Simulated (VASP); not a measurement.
# CuO (Tenorite) (Cc) in VASP: further runs, part 3 of 3

VASP 6.6.1.

## (6) Relaxation of cell and atoms, PBE

INCAR

```
PREC     = Accurate       # precision mode
ENCUT    = 600            # plane-wave cutoff, eV
EDIFF    = 1E-7           # SCF threshold, eV
ISMEAR   = -1             # smearing method
SIGMA    = 0.05           # smearing width, eV
LREAL    = F              # projectors in reciprocal space
LASPH    = T              # aspherical terms in the spheres
NELM     = 100            # most SCF steps
ALGO     = Normal         # electronic algorithm
ISIF     = 3              # what is computed and relaxed
LWAVE    = F              # write WAVECAR
LCHARG   = F              # write CHGCAR
GGA      = PE             # functional
IBRION   = 2              # ionic algorithm
NSW      = 60             # ionic steps
EDIFFG   = -0.005         # ionic threshold
```

KPOINTS

```
Automatic mesh
0
Gamma
  10 10 5
```

POSCAR

```
CuO
1.0
    2.3446500000     -1.7134000000      0.0000000000
    2.3446500000      1.7134000000      0.0000000000
   -0.8605543552      0.0000000000      5.0594363927
Cu O
2 2
Direct
    0.4968000000      0.0032000000      0.5000000000
    0.0032000000      0.4968000000      0.0000000000
    0.4056000000      0.5714000000      0.7537000000
    0.5714000000      0.4056000000      0.2537000000
```

Potentials or basis: VASP PAW PBE potentials, release 64 (Cu_pv, O).

Run with:

```bash
$ cat potpaw_PBE.64/Cu_pv/POTCAR potpaw_PBE.64/O/POTCAR > POTCAR
$ mpirun -np 1 vasp_std > vasp.out
```

OUTCAR:

```text
PREC = Accurate
   ENCUT = 600
   EDIFF = 1E-7
   ISMEAR = -1
   LREAL = F
   LASPH = T
   NELM = 100
   ISIF = 3
   GGA = PE
   IBRION = 2
   NSW = 60
   EDIFFG = -0.005

 ion  position               nearest neighbor table
   1  0.497  0.003  0.500-   4 1.91   3 1.93   4 1.98   3 2.02
   2  0.003  0.497  0.000-   3 1.91   4 1.93   3 1.98   4 2.02
   3  0.406  0.571  0.754-   2 1.91   1 1.93   2 1.98   1 2.02
   4  0.571  0.406  0.254-   1 1.91   2 1.93   1 1.98   2 2.02

  LATTYP: Found a base centered monoclinic cell.
 ALAT       =     4.6893000000
 B/A-ratio  =     0.7307700510
 C/A-ratio  =     1.0944277397
 COS(beta)  =    -0.1676807457

  Lattice vectors:

 A1 = (   2.3446500000,  -1.7134000000,   0.0000000000)
 A2 = (   2.3446500000,   1.7134000000,   0.0000000000)
 A3 = (  -0.8605543552,   0.0000000000,   5.0594363927)

Analysis of symmetry for initial positions (statically):
=====================================================================
 Subroutine PRICEL returns:
 Original cell was already a primitive cell.

 Routine SETGRP: Setting up the symmetry group for a
 base centered monoclinic supercell.

 Subroutine GETGRP returns: Found  2 space group operations
 (whereof  1 operations were pure point group operations)
 out of a pool of  4 trial point group operations.

The static configuration has the point symmetry C_1 .
 The point group associated with its full space group is C_1h.

Analysis of symmetry for dynamics (positions and initial velocities):
=====================================================================
 Subroutine PRICEL returns:
[... 272 lines left out ...]

  energy  without entropy=      -19.5986277014  energy(sigma->0) =      -19.60835683

 E-fermi :   4.3195     XC(G=0): -11.4622

 val. band max:        4.3108530620   @ k =   0.5000   0.1000   0.2000
 cond. band min:       4.3242689651   @ k =  -0.3000  -0.4000   0.4000
 fundamental gap:      0.0134159031
 Fermi energy:         4.3194901115

 k-point     1 :       0.0000    0.0000    0.0000
  band No.  band energies     occupation
      1     -65.8144      2.00000
      2     -65.8143      2.00000
      3     -65.7849      2.00000
      4     -65.7793      2.00000
      5     -65.4848      2.00000
      6     -65.4845      2.00000
[... 709 lines left out ...]
     26      10.1248      0.00000
     27      13.0403      0.00000

 [... further k-points ...]

[... ionic steps 4 to 35 ...]

--------------------------------------- Ionic step       36  -------------------------------------------

 number of electron      46.0000004 magnetization

------------------------ aborting loop because EDIFF is reached ----------------------------------------
[... 71 lines left out ...]
--------------------------------------- Ionic step       38  -------------------------------------------

 number of electron      46.0000004 magnetization

 Free energy of the ion-electron system (eV)
  ---------------------------------------------------
  ext. energy  EPLUGINS =         0.00000000
  ---------------------------------------------------
  free energy    TOTEN  =       -19.74985211 eV

  energy without entropy =      -19.72905994  energy(sigma->0) =      -19.73945602

 E-fermi :   4.4896     XC(G=0): -11.5218

 val. band max:        4.4844904505   @ k =  -0.1000  -0.1000   0.4000
 cond. band min:       4.4977471593   @ k =   0.3000   0.1000   0.0000
 fundamental gap:      0.0132567088
 Fermi energy:         4.4895537971

 k-point     1 :       0.0000    0.0000    0.0000
  band No.  band energies     occupation
      1     -65.7127      2.00000
      2     -65.7124      2.00000
      3     -65.6812      2.00000
      4     -65.6754      2.00000
      5     -65.3992      2.00000
      6     -65.3988      2.00000
[... 742 lines left out ...]
  FREE ENERGIE OF THE ION-ELECTRON SYSTEM (eV)
  ---------------------------------------------------
  free  energy   TOTEN  =       -19.7498521069 eV

  energy  without entropy=      -19.7290599359  energy(sigma->0) =      -19.73945602

 reached required accuracy - stopping structural energy minimisation
```

CONTCAR:

```text
CuO
   1.00000000000000
     2.1340610602657253   -2.0180773468075630    0.1426043542998182
     2.1340610602657253    2.0180773468075630    0.1426043542998182
    -0.4738802589563320    0.0000000000000000    5.1318074639178892
  Cu              O
     2     2
Direct
     0.4943114094489229    0.9942254701363342    0.5018534135107836
     0.9942254701363342    0.4943114094489229    0.0018534135107837
     0.4871570332121738    0.5013060872025659    0.7518465864892184
     0.5013060872025659    0.4871570332121738    0.2518465864892183

  0.00000000E+00  0.00000000E+00  0.00000000E+00
  0.00000000E+00  0.00000000E+00  0.00000000E+00
  0.00000000E+00  0.00000000E+00  0.00000000E+00
  0.00000000E+00  0.00000000E+00  0.00000000E+00
```

Wall time 21 min (1 thread of Intel Xeon 6975P-C (Granite Rapids), shared host); peak memory 0.3 GiB.

What came out:

```
Free energy                            : -19.7499 eV
Relaxed volume                         : 11.12 Å³/atom
Relaxed cell                           : a = 2.941 Å, b = 2.941 Å, c = 5.154 Å, α = 91.06°, β = 91.06°, γ = 86.67°
Space group after relaxing (to 0.05 Å) : C2/c (No. 15)
Energy gained by relaxing              : 49.1 meV/atom
Ionic steps                            : 38
Pressure after relaxing                : 0.0 GPa
Band gap on the k mesh                 : none (metal or under the smearing width)
```

The path:
```tsv
step	energy change (eV)	largest force (eV/Å)	pressure (GPa)	volume (Å³)
1	0.0000	0.7771	4.98	40.65
2	-0.0600	0.3101	-3.05	42.54
3	-0.0646	0.2965	-1.58	42.11
4	-0.0799	0.2127	0.62	41.76
5	-0.0817	0.2160	1.85	41.59
6	-0.0951	0.1796	1.56	41.90
7	-0.1230	0.0748	0.63	42.78
8	-0.1200	0.2573	-0.59	44.47
9	-0.1312	0.1181	0.06	43.56
10	-0.1506	0.0404	-0.79	43.99
11	-0.1716	0.1332	-2.23	44.77
12	-0.1739	0.1809	-2.73	45.02
13	-0.1892	0.1326	0.01	44.33
14	-0.1898	0.1256	0.71	44.16
15	-0.1925	0.0853	0.20	44.29
16	-0.1928	0.0910	0.01	44.34
17	-0.1938	0.0397	-0.11	44.39
18	-0.1939	0.0236	-0.12	44.41
19	-0.1940	0.0229	-0.15	44.42
20	-0.1944	0.0212	0.11	44.36
21	-0.1946	0.0247	0.49	44.29
22	-0.1949	0.0206	0.44	44.32
23	-0.1954	0.0164	0.20	44.41
24	-0.1956	0.0429	-0.28	44.60
25	-0.1957	0.0306	-0.12	44.53
26	-0.1959	0.0205	-0.08	44.52
27	-0.1961	0.0162	-0.11	44.52
28	-0.1961	0.0406	-0.10	44.50
29	-0.1962	0.0271	-0.11	44.51
30	-0.1963	0.0101	0.04	44.46
31	-0.1963	0.0057	0.15	44.43
32	-0.1963	0.0071	0.11	44.44
33	-0.1963	0.0065	-0.06	44.48
34	-0.1963	0.0053	0.00	44.47
35	-0.1963	0.0056	-0.07	44.47
36	-0.1963	0.0053	0.01	44.47
37	-0.1963	0.0054	0.00	44.47
38	-0.1963	0.0014	0.00	44.48
```

Final structure:
```
Cu O
1.0
     2.13406   -2.01808    0.14260
     2.13406    2.01808    0.14260
    -0.47388    0.00000    5.13181
Cu O
2 2
Direct
  0.49431 0.99423 0.50185
  0.99423 0.49431 0.00185
  0.48716 0.50131 0.75185
  0.50131 0.48716 0.25185
```

Levels at points of the mesh, in eV from the Fermi level:
```csv
k point,band 19,band 20,band 21,band 22,band 23,band 24,band 25,band 26,band 27
"(0.00, 0.00, 0.00)",-2.36,-2.34,-2.27,-1.87,0.62,0.75,1.39,6.08,7.27
"(0.50, 0.00, 0.00)",-2.24,-1.86,-1.55,-1.49,0.23,0.48,3.71,5.86,6.39
"(0.50, 0.50, 0.00)",-2.33,-2.31,-1.57,-1.20,-1.16,1.13,2.15,7.20,9.25
```

Caveat: the run has no spin polarisation; semilocal functionals often make such compounds metallic where correlation or magnetic order opens a gap, which also shifts bond lengths. PBE usually gives volumes a little too large and moduli too small.

## (7) The reference run

An earlier run on the cell as given: functional PBEsol; potentials or basis VASP PAW PBE potentials, release 64 (Cu, O); cutoff 520 eV; k mesh 10 × 10 × 5; occupations fermi-dirac, width 0.05 eV; no spin polarisation.

- Pressure: -2.0 GPa
- Largest force: 0.756 eV/Å
- Band gap on the k mesh: none (metal or under the smearing width)

## (8) Summary

```tsv
task	level	potentials or basis	cell	k mesh	cutoff (eV)	smearing	ladder	gap on the mesh (eV)	pressure (GPa)	relaxed volume (Å³/atom)	largest force (eV/Å)
atomic charges	PBE	VASP PAW PBE potentials, release 64 (Cu, O)	as given	10 × 10 × 5	520	gaussian 0.02 eV	-	none	6.3	-	0.79
electron localisation function	PBE	VASP PAW PBE potentials, release 64 (Cu, O)	as given	10 × 10 × 5	520	gaussian 0.02 eV	-	none	6.4	-	0.79
relaxation of cell and atoms	PBEsol	VASP PAW PBE potentials, release 64 (Cu, O)	relaxed	8 × 8 × 4	600	fermi-dirac 0.05 eV	gaps	none	0.0	10.67	0.01
relaxation of cell and atoms	PBE	VASP PAW PBE potentials, release 64 (Cu, O)	relaxed	10 × 10 × 5	580	fermi-dirac 0.05 eV	-	none	0.0	11.18	-
relaxation of cell and atoms	PBE	VASP PAW PBE potentials, release 64 (Cu_pv, O)	relaxed	10 × 10 × 5	600	fermi-dirac 0.05 eV	-	none	0.0	11.12	-
single point	PBEsol	VASP PAW PBE potentials, release 64 (Cu, O)	as given	10 × 10 × 5	520	fermi-dirac 0.05 eV	free	none	-2.0	-	0.76
```

Alike in all rows: no spin polarisation.

Caveats: the run has no spin polarisation; semilocal functionals often make such compounds metallic where correlation or magnetic order opens a gap, which also shifts bond lengths; the PAW data sets were made with another functional, which shifts forces and pressure a little (some runs); the volume moved by +10 % from the deposited cell, more than functionals usually miss (some runs).

Total energies depend on the potentials used, so only differences within one code and one set of settings carry meaning.
